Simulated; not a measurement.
# LaRuSi (LaSiRu-type): zero-pressure volume and bulk modulus with RPBE

One table from this session's results is given with a row withheld; the runs are named, their logs left out.

Method: DFT RPBE, scalar-relativistic, plane waves, PAW.

1 further run of the same task is left out (set aside as unsound or not needed).

## The structure to begin with

The structure is tetragonal, space group P4/nmm (No. 129). Conventional cell: a = 4.234 Å, b = 4.234 Å, c = 7.002 Å, α = 90.00°, β = 90.00°, γ = 90.00°. La (site symmetry 4mm) is surrounded by 4 Ru at 3.09 Å and 6 Si at 3.17 to 3.56 Å. Around Si (site symmetry 4mm) lie 4 Ru at 2.43 Å and 6 La at 3.17 to 3.56 Å. Ru (site symmetry -4m2) is surrounded by 4 Si at 2.43 Å.

Structure file:

```xyz
6
Lattice="4.2338 0.0000 0.0000 0.0000 4.2338 0.0000 0.0000 0.0000 7.0021" Properties=species:S:1:pos:R:3 pbc="T T T"
La    2.1169    0.0000    4.7532
La    0.0000    2.1169    2.2489
Si    2.1169    0.0000    1.1919
Si    0.0000    2.1169    5.8102
Ru    0.0000    0.0000    0.0000
Ru    2.1169    2.1169    0.0000
```

An earlier run on this cell at PBE gave 2.43 GPa at 20.918 Å³/atom (6×6×4 mesh), no gap.

The first run:

input.yaml

```yaml
crystal:
  lattice:
    - [4.2337506879, 0.0, 0.0]
    - [0.0, 4.2337506879, 0.0]
    - [0.0, 0.0, 7.0021359303]
  atoms:
    - { symbol: La, position: [0.5, 0.0, 0.6788200404] }
    - { symbol: La, position: [0.0, 0.5, 0.3211799596] }
    - { symbol: Si, position: [0.5, 0.0, 0.1702248608] }
    - { symbol: Si, position: [0.0, 0.5, 0.8297751392] }
    - { symbol: Ru, position: [0.0, 0.0, 0.0] }
    - { symbol: Ru, position: [0.5, 0.5, 0.0] }
basis:
  ecutwfc: 420
  ecutrho_ratio: 4
kpoints:
  mp_grid: { grid: [6, 6, 4] }
hamiltonian:
  xc: rpbe
scf:
  occupations: { method: gaussian, width: 0.05 }
output:
  forces: true
  stress: true
  eigenvalues: true
relax:
  f_tol: 0.02
  max_steps: 40
  cell: { stress_tol: 0.2, fix: [volume] }
```

Command:

```bash
dft run input.yaml --threads 8 --pin off --max-ram 12288MiB --backend cpu --events-out ev --progress --plain --runs-dir out
```

Steps of the session up to this table: At the given cell; Stepping to 21.496 Å³/atom; Stepping to 22.140 Å³/atom; Stepping to 22.283 Å³/atom; Volume × 0.98 of the new zero; Volume × 1.02 of the new zero; Volume × 0.96 of the new zero; Volume × 1.04 of the new zero.

One of the session's tables, all rows but one given; the rest of the session is left out.

It belongs to the step «Energy and pressure against volume». 

| volume (Å³/atom) | energy (meV/atom) | pressure (GPa) |
| --- | --- | --- |
| 21.391 | 5.97 | 2.37 |
| 21.837 | 1.41 | 1.04 |
| 22.283 | 0.00 | 0.00 |
| 22.728 | ? | ? |
| 23.174 | 3.88 | -1.47 |

Estimate the missing values for volume (Å³/atom) = 22.728.

Worked estimate for «energy (meV/atom)». A straight line through the neighbours (22.283, 0.00) and (23.174, 3.88) gives 0.00 + (3.88 − 0.00) × (22.728 − 22.283) / (23.174 − 22.283) = 1.94; a parabola fitted to 3 rows on both sides gives 0.82.

As computed: energy (meV/atom): 0.89; pressure (GPa): -0.77. In «energy (meV/atom)» the line misses by +1.05 and the parabola by -0.07.

Wall-clock times with 6 atoms in the input, where recorded: PBE fixed-volume relaxation, 8.3 s; RPBE fixed-volume relaxation (8 runs), 6.8 to 11 s each. They ran on 8 threads of Arm Neoverse V1. This isn't a like-for-like benchmark. The hosts were shared, and the program was a development build.
